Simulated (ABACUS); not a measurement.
## CdSe: equation of state with LDA

Crystal: CdSe.

```
CELL_PARAMETERS angstrom
0.00000 2.87396 2.87396
2.87396 0.00000 2.87396
2.87396 2.87396 0.00000
ATOMIC_POSITIONS crystal
Cd 0.00000 0.00000 0.00000
Se 0.50000 0.50000 0.50000
```

Measurements of this composition are mostly on another form, of space group No. 186.

```yaml
Program: ABACUS 3.10.1
Task: equation of state
Functional: LDA
Potentials_or_basis: SG15 ONCV 1.2 PBE
Cutoff: 1401 eV
Density_cutoff: 5606 eV
Basis: plane waves
k_mesh: 6 × 6 × 6
Occupations: fermi-dirac, width 0.05 eV
Spin: no spin polarisation
Radial_cutoff_of_the_potentials_pseudo_rcut: 7 bohr
SCF_threshold_on_the_density: 1e-08
Max_SCF_steps: 100
Eigensolver: dav
Mixing: broyden
Mixing_share: 0.7
Symmetry_key: 1
Bands: 17
```

```json
{
  "Equilibrium volume": "21.66 Å³/atom (rough: see the caveat)",
  "Bulk modulus": "78 GPa (rough)"
}
```

Energy against volume, from the lowest point:
```csv
volume (Å³/atom),energy (meV/atom)
22.314,0.00
23.263,20.72
24.213,54.71
25.162,98.97
```

All runs of the series together: 56 s on 4 threads of Intel(R) Xeon(R) Platinum 8488C (Sapphire Rapids), on a shared host.

Caveat: the minimum lies near or beyond the end of the volumes run; the potentials were made for another functional, which shifts forces and pressure.
